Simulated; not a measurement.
Input, command and steps of a relaxation.

```yaml
crystal:
  lattice:
    - [3.7682717313, -6.5268380953, 0.0]
    - [-7.5365434625, 0.0, 0.0]
    - [0.0, 0.0, -8.3431560662]
  atoms:
    - { symbol: Be, position: [0.4474911351, 0.5582149609, 0.7527743069] }
    - { symbol: B, position: [0.1097590208, 0.5549029849, 0.7505180596] }
    - { symbol: B, position: [0.7783413851, 0.5549084605, 0.7502685396] }
    - { symbol: B, position: [0.4471627795, 0.2237244846, 0.7503327269] }
    - { symbol: B, position: [0.1097636606, 0.2237168251, 0.7504994347] }
    - { symbol: B, position: [0.7784169422, 0.2236398152, 0.7502050332] }
    - { symbol: B, position: [0.4471607511, 0.8922988147, 0.7504106759] }
    - { symbol: B, position: [0.1117570947, 0.8903056438, 0.7503301999] }
    - { symbol: B, position: [0.7783495831, 0.8923019753, 0.750311385] }
    - { symbol: B, position: [0.5554907042, 0.4441111956, 0.2498686794] }
    - { symbol: B, position: [0.2222405894, 0.4441115072, 0.2498511621] }
    - { symbol: B, position: [0.8888632061, 0.4441081046, 0.2498678902] }
    - { symbol: B, position: [0.5554918259, 0.1107355678, 0.2498676034] }
    - { symbol: B, position: [0.2222061639, 0.1107933755, 0.249863348] }
    - { symbol: B, position: [0.8888620275, 0.110734901, 0.2498627419] }
    - { symbol: B, position: [0.5554902833, 0.7773602923, 0.2498582482] }
    - { symbol: B, position: [0.2222070377, 0.7773942564, 0.2498627162] }
    - { symbol: B, position: [0.8888051522, 0.7773936666, 0.249866641] }
    - { symbol: "N", position: [0.4444056921, 0.5551922146, 0.2498436408] }
    - { symbol: "N", position: [0.111069002, 0.5551948463, 0.2498625624] }
    - { symbol: "N", position: [0.7777453877, 0.5551946754, 0.2498735969] }
    - { symbol: "N", position: [0.4444038203, 0.2218539532, 0.2498731156] }
    - { symbol: "N", position: [0.1110693406, 0.2218542232, 0.2498652915] }
    - { symbol: "N", position: [0.7777395102, 0.2218594784, 0.2498602359] }
    - { symbol: "N", position: [0.4444036476, 0.8885294623, 0.249867589] }
    - { symbol: "N", position: [0.1110725969, 0.8885262313, 0.2498631269] }
    - { symbol: "N", position: [0.7777451599, 0.8885295017, 0.2498682691] }
    - { symbol: "N", position: [0.5592781588, 0.4391868451, 0.7487643164] }
    - { symbol: "N", position: [0.211603036, 0.442219859, 0.7522338078] }
    - { symbol: "N", position: [0.8893894166, 0.4455869912, 0.7502011086] }
    - { symbol: "N", position: [0.5564710827, 0.1126675475, 0.750214001] }
    - { symbol: "N", position: [0.2227930224, 0.1123828323, 0.7503938053] }
    - { symbol: "N", position: [0.8893950316, 0.1126746619, 0.7502158546] }
    - { symbol: "N", position: [0.5652867653, 0.7940359017, 0.7507996072] }
    - { symbol: "N", position: [0.2227925321, 0.7792695039, 0.750435897] }
    - { symbol: "N", position: [0.8896859569, 0.7792755389, 0.7502840082] }
  host:
    lattice:
      - [2.5121811542, 0.0, 0.0]
      - [-1.2560905771, 2.1756126984, 0.0]
      - [0.0, 0.0, 8.3431560662]
    atoms:
      - { symbol: B, position: [0.3333333333, 0.6666666667, 0.25] }
      - { symbol: B, position: [0.6666666667, 0.3333333333, 0.75] }
      - { symbol: "N", position: [0.3333333333, 0.6666666667, 0.75] }
      - { symbol: "N", position: [0.6666666667, 0.3333333333, 0.25] }
total_charge: -1
basis:
  ecutwfc: 420
  xc_grid: 2
kpoints:
  mp_grid: { grid: [2, 2, 2], shift: [0.0, 0.0, 0.0] }
hamiltonian:
  xc: pbe
scf:
  occupations: { method: gaussian, width: 0.01 }
output:
  forces: true
  stress: false
  eigenvalues: true
  charged_corrections:
    defect_position: [0.44444444, 0.55555556, 0.75]
    epsilon: [[5.4678, 0.0, 0.0], [0.0, 5.4678, 0.0], [0.0, 0.0, 2.1413]]
relax:
  adjacent_minimum: "off"
  f_tol: 0.025
  max_steps: 45
```

```bash
dft run input.yaml --threads 4 --pin off --max-ram 10240MiB --backend cpu --events-out ev --progress --plain --runs-dir out
```

Method: DFT PBE, scalar-relativistic, plane waves, PAW.

The cell holds a point defect: Be on a B site (c), charge −1.

Of 4 frames 3 are shown, positions in Å and forces in eV/Å; the SCF threshold varies from step to step.

```xyz
36
Lattice="3.7683 -6.5268 0.0000 -7.5365 0.0000 0.0000 0.0000 0.0000 -8.3432" Properties=species:S:1:pos:R:3:forces:R:3 pbc="T T T" step=1 free_energy_over_end_meV_per_atom=1.09
Be   -2.5207   -2.9207   -6.2805   -0.5891    0.4824    0.0808
B    -3.7684   -0.7164   -6.2617   -0.0327   -0.0946   -0.0604
B    -1.2491   -5.0801   -6.2596   -0.0304    0.6782    0.0805
B    -0.0011   -2.9186   -6.2601   -0.1668    0.0614    0.0693
B    -1.2724   -0.7164   -6.2615   -0.5951   -0.3355   -0.0557
B     1.2478   -5.0806   -6.2591    0.0271   -0.0034   -0.0002
B    -5.0398   -2.9185   -6.2608    0.2129   -0.2277   -0.0169
B    -6.2887   -0.7294   -6.2601   -0.0024   -0.0174   -0.0022
B    -3.7918   -5.0802   -6.2600   -0.0753   -0.3116   -0.0011
B    -1.2538   -3.6256   -2.0847   -0.0085    0.0070   -0.0050
B    -2.5096   -1.4505   -2.0845    0.0003   -0.0082    0.0027
B     0.0024   -5.8015   -2.0847   -0.0018   -0.0045    0.0006
B     1.2587   -3.6256   -2.0847   -0.0002    0.0038   -0.0002
B     0.0023   -1.4503   -2.0846   -0.0061   -0.0018   -0.0004
B     2.5149   -5.8015   -2.0846    0.0028   -0.0042    0.0010
B    -3.7654   -3.6256   -2.0846    0.0089    0.0058   -0.0006
B    -5.0215   -1.4503   -2.0846    0.0064   -0.0014    0.0005
B    -2.5096   -5.8011   -2.0847   -0.0003    0.0040   -0.0006
N    -2.5096   -2.9006   -2.0845   -0.0007   -0.0022    0.0018
N    -3.7657   -0.7249   -2.0846   -0.0049    0.0044   -0.0024
N    -1.2535   -5.0762   -2.0847    0.0008   -0.0048    0.0022
N     0.0026   -2.9006   -2.0847    0.0054    0.0000    0.0021
N    -1.2535   -0.7249   -2.0847    0.0042    0.0043   -0.0017
N     1.2587   -5.0762   -2.0846   -0.0005    0.0008   -0.0008
N    -5.0218   -2.9006   -2.0847   -0.0053    0.0005   -0.0006
N    -6.2779   -0.7250   -2.0846   -0.0002    0.0005   -0.0005
N    -3.7657   -5.0762   -2.0847   -0.0012   -0.0046    0.0000
N    -1.2024   -3.6503   -6.2471    0.7011   -1.3096   -0.0861
N    -2.5354   -1.3811   -6.2760    0.7845    0.3038    0.0098
N    -0.0067   -5.8049   -6.2590   -0.0340    0.1642    0.0044
N     1.2478   -3.6320   -6.2592   -0.0877   -0.0334   -0.0127
N    -0.0074   -1.4541   -6.2607    0.0768    0.1047   -0.0063
N     2.5023   -5.8049   -6.2592   -0.1198   -0.1618    0.0329
N    -3.8541   -3.6895   -6.2640   -0.0339    0.7836   -0.0318
N    -5.0335   -1.4541   -6.2610   -0.1296    0.0013    0.0131
N    -2.5205   -5.8068   -6.2597    0.0955   -0.0841   -0.0156
36
Lattice="3.7683 -6.5268 0.0000 -7.5365 0.0000 0.0000 0.0000 0.0000 -8.3432" Properties=species:S:1:pos:R:3:forces:R:3 pbc="T T T" step=2 free_energy_over_end_meV_per_atom=0.26
Be   -2.5203   -2.9138   -6.2665   -0.2974    0.2457    0.0070
B    -3.7665   -0.7161   -6.2688   -0.0661   -0.0437    0.0337
B    -1.2490   -5.0799   -6.2507   -0.0298    0.3799   -0.0396
B    -0.0015   -2.9214   -6.2519   -0.0983    0.0770   -0.0368
B    -1.2742   -0.7184   -6.2677   -0.2877   -0.1669    0.0263
B     1.2480   -5.0810   -6.2584    0.0058    0.0014    0.0012
B    -5.0391   -2.9179   -6.2624    0.0860   -0.1448    0.0080
B    -6.2896   -0.7297   -6.2598   -0.0052   -0.0025    0.0013
B    -3.7932   -5.0785   -6.2604   -0.0457   -0.1803    0.0040
B    -1.2545   -3.6258   -2.0861   -0.0021    0.0015    0.0055
B    -2.5102   -1.4508   -2.0852    0.0003   -0.0026   -0.0008
B     0.0018   -5.8017   -2.0857   -0.0011   -0.0005   -0.0006
B     1.2581   -3.6258   -2.0857   -0.0001    0.0014    0.0001
B     0.0017   -1.4505   -2.0857   -0.0011   -0.0008    0.0004
B     2.5144   -5.8017   -2.0856    0.0011   -0.0008   -0.0013
B    -3.7659   -3.6258   -2.0856    0.0024    0.0016    0.0018
B    -5.0221   -1.4505   -2.0856    0.0013   -0.0006   -0.0004
B    -2.5102   -5.8013   -2.0858    0.0004    0.0013    0.0007
N    -2.5102   -2.9008   -2.0853   -0.0002   -0.0002   -0.0032
N    -3.7663   -0.7251   -2.0858   -0.0015    0.0015    0.0010
N    -1.2541   -5.0765   -2.0857    0.0005   -0.0021   -0.0021
N     0.0021   -2.9008   -2.0856    0.0019    0.0001   -0.0021
N    -1.2540   -0.7252   -2.0858    0.0010    0.0016    0.0009
N     1.2581   -5.0764   -2.0857   -0.0002    0.0000    0.0005
N    -5.0224   -2.9008   -2.0857   -0.0022    0.0002   -0.0002
N    -6.2784   -0.7252   -2.0857   -0.0002   -0.0001    0.0000
N    -3.7663   -5.0765   -2.0858   -0.0010   -0.0019   -0.0004
N    -1.1966   -3.6625   -6.2469    0.3140   -0.6508    0.0242
N    -2.5283   -1.3761   -6.2774    0.3892    0.1231   -0.0232
N    -0.0069   -5.8035   -6.2581    0.0147    0.0054    0.0036
N     1.2482   -3.6328   -6.2574   -0.0281   -0.0083    0.0129
N    -0.0080   -1.4551   -6.2602    0.0597    0.0373    0.0020
N     2.5008   -5.8071   -6.2596    0.0006   -0.0019   -0.0124
N    -3.8531   -3.6802   -6.2646    0.0229    0.3538   -0.0088
N    -5.0342   -1.4535   -6.2614   -0.0394    0.0217   -0.0200
N    -2.5206   -5.8070   -6.2587    0.0056   -0.0459    0.0152
36
Lattice="3.7683 -6.5268 0.0000 -7.5365 0.0000 0.0000 0.0000 0.0000 -8.3432" Properties=species:S:1:pos:R:3:forces:R:3 pbc="T T T" step=4 free_energy_over_end_meV_per_atom=0.00
Be   -2.5215   -2.9058   -6.2649   -0.0009    0.0021    0.0010
B    -3.7668   -0.7175   -6.2675   -0.0077   -0.0045    0.0031
B    -1.2495   -5.0783   -6.2543    0.0010    0.0057   -0.0017
B    -0.0038   -2.9211   -6.2558   -0.0010    0.0075   -0.0022
B    -1.2758   -0.7182   -6.2652   -0.0006    0.0019    0.0009
B     1.2472   -5.0812   -6.2586   -0.0048   -0.0002   -0.0005
B    -5.0389   -2.9203   -6.2633   -0.0016   -0.0103    0.0017
B    -6.2898   -0.7300   -6.2604    0.0036    0.0010   -0.0005
B    -3.7934   -5.0782   -6.2595    0.0018   -0.0047   -0.0009
B    -1.2547   -3.6261   -2.0852    0.0005   -0.0006   -0.0004
B    -2.5104   -1.4512   -2.0849    0.0000    0.0007    0.0004
B     0.0016   -5.8021   -2.0853    0.0003    0.0003    0.0001
B     1.2579   -3.6261   -2.0853    0.0001   -0.0004    0.0001
B     0.0015   -1.4509   -2.0853    0.0006    0.0001    0.0002
B     2.5142   -5.8021   -2.0853   -0.0003    0.0006    0.0003
B    -3.7661   -3.6261   -2.0851   -0.0010   -0.0007    0.0001
B    -5.0223   -1.4509   -2.0854   -0.0007    0.0000    0.0007
B    -2.5104   -5.8016   -2.0853   -0.0005   -0.0004   -0.0002
N    -2.5104   -2.9012   -2.0849    0.0001    0.0001   -0.0011
N    -3.7665   -0.7255   -2.0854    0.0004   -0.0003   -0.0002
N    -1.2543   -5.0768   -2.0852    0.0000    0.0005    0.0001
N     0.0019   -2.9011   -2.0853   -0.0005   -0.0001    0.0001
N    -1.2542   -0.7255   -2.0853   -0.0002   -0.0006   -0.0003
N     1.2579   -5.0768   -2.0854   -0.0001    0.0000    0.0000
N    -5.0226   -2.9011   -2.0854    0.0003    0.0000   -0.0001
N    -6.2786   -0.7255   -2.0855   -0.0002   -0.0001    0.0001
N    -3.7665   -5.0768   -2.0853    0.0003    0.0004   -0.0002
N    -1.1925   -3.6728   -6.2491   -0.0017   -0.0061    0.0012
N    -2.5215   -1.3713   -6.2767    0.0057    0.0014   -0.0005
N    -0.0071   -5.8051   -6.2588    0.0009   -0.0040   -0.0004
N     1.2470   -3.6331   -6.2585    0.0021    0.0031    0.0002
N    -0.0080   -1.4547   -6.2605   -0.0009   -0.0017    0.0004
N     2.5010   -5.8056   -6.2587    0.0015    0.0045   -0.0007
N    -3.8505   -3.6729   -6.2646    0.0033    0.0038    0.0000
N    -5.0348   -1.4542   -6.2640    0.0020    0.0011   -0.0024
N    -2.5215   -5.8077   -6.2579   -0.0019   -0.0001    0.0016
```

Time: 26 s on 4 threads of Arm Neoverse V2, with other jobs on the host, peak memory 1.3 GiB.